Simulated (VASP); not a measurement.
A run of VASP 6.6.1 is set up as follows.

File INCAR:

```
SYSTEM = AlP
ALGO = Normal
EDIFF = 1E-6
ENCUT = 520
GGA = PE
ISIF = 2
ISMEAR = 0
LASPH = .TRUE.
LCHARG = .FALSE.
LREAL = .FALSE.
LWAVE = .FALSE.
NBANDS = 16
NELM = 60
PREC = Accurate
SIGMA = 0.02
```

The input KPOINTS:

```
k-points
0
G
  9 9 4
  0 0 0
```

The input POSCAR:

```
AlP
1.0
    3.8876749364      0.0000000000      0.0000000000
   -1.9438374682      3.3668252565      0.0000000000
    0.0000000000      0.0000000000      6.3807247977
Al P
2 2
Direct
    0.3333333333      0.6666666667      0.0000436917
    0.6666666667      0.3333333333      0.5000436917
    0.3333333333      0.6666666667      0.3749563083
    0.6666666667      0.3333333333      0.8749563083
```

Potentials or basis: VASP PAW PBE potentials, release 64 (Al, P).

The run is started by

```console
$ cat potpaw_PBE.64/Al/POTCAR potpaw_PBE.64/P/POTCAR > POTCAR
$ mpirun -np 1 vasp_std > vasp.out
```

(1) Estimate the pressure.

(2) What does it give for the band gap on the k mesh?

Answers

(1) -0.1 GPa.

(2) 2.00 eV, indirect (least direct gap 2.35 eV).

Caveat: an odd mesh through Γ misses points on the zone boundary, where band edges often lie.

The PBE single point behind this (4 atoms in its input) took 25 s (wall time) on one MPI rank of AMD EPYC 9R45 (Zen 5). The host was shared with other jobs, which can slow a run.
